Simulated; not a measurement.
## Debugging a calculation of TiAl2

Intended: TiAl2, PBEsol, plane waves and PAW. The input:

```yaml
crystal:
  lattice:
    - [1.97955, -6.0472, 0.0]
    - [1.97955, 6.0472, 0.0]
    - [0.0, 0.0, 4.0315]
  atoms:
    - { symbol: Ti, position: [0.649, 0.351, 0.0] }
    - { symbol: Ti, position: [0.351, 0.649, 0.0] }
    - { symbol: Al, position: [0.0, 0.0, 0.0] }
    - { symbol: Al, position: [0.824, 0.176, 0.5] }
    - { symbol: Al, position: [0.176, 0.824, 0.5] }
    - { symbol: Al, position: [0.5, 0.5, 0.5] }
basis:
  ecutwfc: 420
kpoints:
  mp_grid: { grid: [10, 10, 10] }
hamiltonian:
  xc: pbesol
scf:
  occupations: { method: fixed }
output:
  forces: true
  stress: true
  eigenvalues: true
```

Command:

```bash
dft run input.yaml --threads 1 --pin off --max-ram 2560MiB --backend cpu --events-out ev --progress --plain --runs-dir out
```

Output, shortened (HF is the Harris–Foulkes energy, dr2 the density residual in eV):

```text
Pseudopotential: Ti, paw, valence charge 12, recommended cutoff 420 eV (normal)
Pseudopotential: Al, paw, valence charge 3, recommended cutoff 420 eV (normal)
Crystal: 6 atoms, lattice volume = 96.520 Å³
Basis set: ecut = 420 eV, 1899 PW (Γ), exchange–correlation on 90×90×54 points (8 copies of the dense FFT grid, shifted against one another)
Bands: 24, of which v1, the nominal top of the filled ones, is band 18 counted from 1 (17 counted from 0)
Symmetry: 8 space group operations
Space group: Cmmm (ITA 65), of the structure as read, at distance tolerance 4.6e-5 Å
k-points: 186 of 1000
PAW frozen core: Ti, regenerated for the run's functional, and the local potential with it (the file was generated under x = pbe(κ = 0.804, μ = 0.2195), c = pbe(β = 0.0667))
PAW frozen core: Al, regenerated for the run's functional, and the local potential with it (the file was generated under x = pbe(κ = 0.804, μ = 0.2195), c = pbe(β = 0.0667))
Initial density: superposition of atomic densities, corrected by the library's trained network
SCF iter   1: HF=-7048.369825 eV  Δρ=4.75e-3  dr2=1.36e-2
SCF iter   2: HF=-7048.366753 eV  Δρ=2.10e-3  dr2=5.31e-3
SCF iter   3: HF=-7048.366076 eV  Δρ=1.23e-3  dr2=9.66e-4
SCF iter   4: HF=-7048.365908 eV  Δρ=1.56e-4  dr2=2.09e-5
SCF iter   5: HF=-7048.366040 eV  Δρ=2.59e-5  dr2=6.23e-7
SCF iter   6: F=-7048.366040 eV  HF=-7048.366040 eV  Δρ=6.46e-6  dr2=2.85e-8
SCF 1 converged in 6 iterations: F = -7048.366040 eV  dr2 = 2.85e-8
SCF converged after 6 iterations
Free energy (F): -7048.366040 eV
E sigma→0 (E₀):  -7048.366040 eV
Fermi energy:    10.523470 eV
--- Forces (eV/Å), atoms counted from 1 ---
  atom   1  Ti    -0.00000000    -0.69597231     0.00000000
  atom   2  Ti     0.00000000     0.69597231     0.00000000
  atom   3  Al    -0.00000000     0.00000000     0.00000000
  atom   4  Al     0.00000000    -0.15110865     0.00000000
  atom   5  Al    -0.00000000     0.15110865     0.00000000
  atom   6  Al    -0.00000000    -0.00000000     0.00000000
--- Stress (GPa, compression-positive) ---
       -1.706069      -0.000000       0.000000
       -0.000000      -1.959925       0.000000
        0.000000       0.000000      -4.154568
  P = ⅓ Tr σ = -2.6069 GPa (-26.069 kbar)
```

**Question.** The run converged, but its numbers aren't those of the intended crystal and state. Why?

**Answer.** The fault is fixed occupations on a metal. Bands cross the Fermi level, so no fixed count of filled bands holds at every k-point. The cure is a smearing.

The change to the input:

```diff
 scf:
-  occupations: { method: fixed }
+  occupations: { method: gaussian, width: 0.1 }
```

Result of the mended run: no gap, a largest force of 0.859 eV/Å. The faulty run's energy lay 18.2 meV per atom higher. The faulty run also carried warnings: band overlap at count; metallic iterate.

The mended run took 14 s on 1 thread of Intel(R) Xeon(R) 6975P-C (Granite Rapids) (shared host), peak memory 0.65 GiB.